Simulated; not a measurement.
SiP2O7: a ladder of calculations

Cell of run 1: a Materials Project structure (computed, not necessarily an observed phase), atoms as given.

Space group P2_1/c (No. 14); a = 4.3452, b = 7.2353, c = 6.3556 Å, β = 103.69°.

```csv
site,Wyckoff,site symmetry,x,y,z
Si,2b,-1,0.5000,0.0000,0.0000
P,4e,1,0.1125,0.1115,0.3167
O7,4e,1,0.3498,0.9894,0.2369
O11,4e,1,0.2637,0.2920,0.4085
O15,4e,1,0.8097,0.1425,0.1396
O19,2c,-1,0.0000,0.0000,0.5000
```

One atom of each set is listed.

All runs are DFT with the program (plane waves and PAW, scalar-relativistic unless spin–orbit coupling is named, Γ-centred meshes, Fermi–Dirac smearing where given) in this cell.

Run 1: PBE, gradients read without the response of the cores, atoms as given; 420 eV, 5×3×4 k-points, smearing 0.02 eV.
Run 2: r2SCAN, gradients read without the response of the cores, atoms as given; 500 eV, 5×3×4 k-points, smearing 0.02 eV.
Run 3: PBE, gradients read without the response of the cores, atoms as given; 550 eV, 5×3×4 k-points, smearing 0.02 eV.

| run | O7 V_zz (η) | O15 V_zz (η) | O19 V_zz (η) |
| --- | --- | --- | --- |
| 1 | 12.95 (0.43) | 13.21 (0.33) | 17.63 (0.06) |
| 2 | 13.15 (0.44) | 13.42 (0.33) | 17.96 (0.05) |
| 3 | ? | ? | ? |

V_zz in 10²¹ V/m²; 3 of the 6 sets of like atoms are followed.

Question: Estimate the row of run 3.

Answer: O7: 12.98 (0.43); O15: 13.23 (0.33); O19: 17.66 (0.06). It lies nearest to run 1, from whose tensors on these sites it differs by 0.04 at most (largest principal value of the difference, on O19). Taken one at a time, the functional (r2SCAN with its higher cutoff) moves the tensors on these sites by up to 0.33 (largest principal value of the change, on O19), the cutoff by 0.04 (O19).

In run 2 the atoms aren't at the calculated equilibrium (largest force 0.41 eV/Å). The cell isn't the equilibrium one in run 2 (calculated pressure -7 GPa), and the entry's cell may itself be off.

Cost: 3 timed runs behind this (inputs of 20 atoms) took 25 to 52 s of wall time each, on one thread of Intel Xeon Platinum 8259CL (Skylake/Cascade Lake). Launch command: `dft run input.yaml --threads 1 --pin off --max-ram 3072MiB --backend cpu --events-out ev --progress --plain --runs-dir out`. The hosts were shared, and the program was a development build.
